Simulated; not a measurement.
A plane-wave run on KBiO2

input.yaml

```yaml
crystal:
  lattice:
    - [3.972662, 4.009211, 0.0]
    - [3.972662, -4.009211, 0.0]
    - [3.468957, 0.0, -4.97263]
  atoms:
    - { symbol: O, position: [0.538, 0.906, 0.726] }
    - { symbol: O, position: [0.094, 0.462, 0.774] }
    - { symbol: O, position: [0.462, 0.094, 0.274] }
    - { symbol: O, position: [0.906, 0.538, 0.226] }
    - { symbol: Bi, position: [0.1447, 0.8553, 0.75] }
    - { symbol: Bi, position: [0.8553, 0.1447, 0.25] }
    - { symbol: K, position: [0.6166, 0.3834, 0.75] }
    - { symbol: K, position: [0.3834, 0.6166, 0.25] }
  symmetry: { tolerance: 0.0003 }
kpoints:
  mp_grid: { grid: [5, 5, 5], shift: [0, 0, 0] }
  band_path:
    path:
      - [0.0, 0.0, 0.0]
      - [0.0, 0.0, -0.5]
      - [0.3447218, -0.3447218, -0.5]
      - [-0.3447218, -0.6552782, -0.5]
      - [-0.5, -0.5, -0.5]
      - [0.0, 0.0, 0.0]
      - [0.5, -0.5, 0.0]
      - [0.0, -0.5, -0.5]
      - [0.0, 0.0, 0.0]
      - [0.0, -0.5, 0.0]
    npoints: 7
magnetization:
  spin_polarized: false
scf:
  occupations: { method: fermi_dirac }
  lower_state_search: "off"
  max_iter: 200
hamiltonian:
  pseudopotentials: { kind: paw }
  xc: pbesol
basis:
  ecutwfc: 420
  fft_grid_basis: typed
output:
  forces: true
  stress: true
  eigenvalues: true
  bader: true
  populations: true
  elf: true
  write_potential: true
  volumetric_format: npy
  dos:
    e_range: [-12, 8]
    de: 0.05
    projected: { site_lists: { Bi: [Bi], K: [K], O: [O] } }
  write_density: true
checkpoint:
  read: saved_state
```

Command:

```sh
dft run input.yaml --threads 1 --pin off --max-ram 2560MiB --backend cpu --events-out ev --progress --plain --runs-dir out
```

The run starts from an earlier solution of this cell. 

Parts of the output:

```
SCF iter   1: F=—  Δρ=5.53e-4  dr2=3.46e-4
SCF iter   2: F=—  Δρ=2.94e-4  dr2=8.94e-5
SCF iter   3: F=—  Δρ=1.53e-4  dr2=4.02e-5
SCF iter   4: F=—  Δρ=3.35e-5  dr2=1.63e-6
SCF iter   5: F=-29759.5150 eV  Δρ=1.20e-5  dr2=9.48e-8
Free energy (F): -29759.5150 eV
Harris-Foulkes:  -29759.5150 eV  (|F-HF|=5.40e-7)
Internal energy: -29759.5145 eV  (E = F + TS)
E sigma→0 (E₀):  -29759.5147 eV
Entropy (-TS):   -0.0006 eV (-0.069 meV/atom)
Fermi energy:    6.7538 eV
--- Per-component energies (eV) ---
  E_band       = -454.3635
  E_kinetic    = 1800.2815
  E_local      = -5755.9439  (includes V_loc(G=0)·N_el)
  E_nonlocal   = 1351.2698
  E_hartree    = 1957.0012
  E_xc         = -856.7555
  E_vxc        = -986.6249  (∫ρ·V_xc dr)
  E_paw        = -23152.0625  (= ΣΔE_a)
  E_vpaw       = -777.3544  (= ΣTr[D̂ρ^β])
  E_aug_tail   = 0.0083  (compensation charges beyond the density's cutoff)
  E_ewald      = -5103.8497
  E_core_change = 0.5364  (= ΣΔE_core)
  E_smearing   = -0.0006  (= −TS)
--- Forces (eV/Å), atoms counted from 1 ---
  atom   1  O     -0.3017    -0.1578    -0.0791
  atom   2  O      0.3017    -0.1578     0.0791
  atom   3  O      0.3017     0.1578     0.0791
  atom   4  O     -0.3017     0.1578    -0.0791
  atom   5  Bi     0.0000     1.5143     0.0000
  atom   6  Bi     0.0000    -1.5143     0.0000
  atom   7  K      0.0000    -0.1101     0.0000
  atom   8  K      0.0000     0.1101     0.0000
--- Stress (GPa, compression-positive) ---
       -8.2671       0.0000      -8.0415
        0.0000      -4.1332       0.0000
       -8.0415       0.0000      -4.5467
  P = ⅓ Tr σ = -5.6490 GPa (-56.490 kbar)
--- Löwdin populations: 8 sites ---
  site symbol       q [e]
     0      O      6.8900
     1      O      6.8900
     2      O      6.8900
     3      O      6.8900
     4     Bi     13.7787
     5     Bi     13.7787
     6      K      8.2385
     7      K      8.2385
  spilling = 0.0056 (of n_electrons = 72.0000)
```

Origin: a database entry at a rescaled volume. Caveats: atoms or cell far from equilibrium.

Cost: 86 s on 1 thread of Arm Neoverse V1, with other jobs on the host, peak memory 0.57 GiB (start from a saved density).
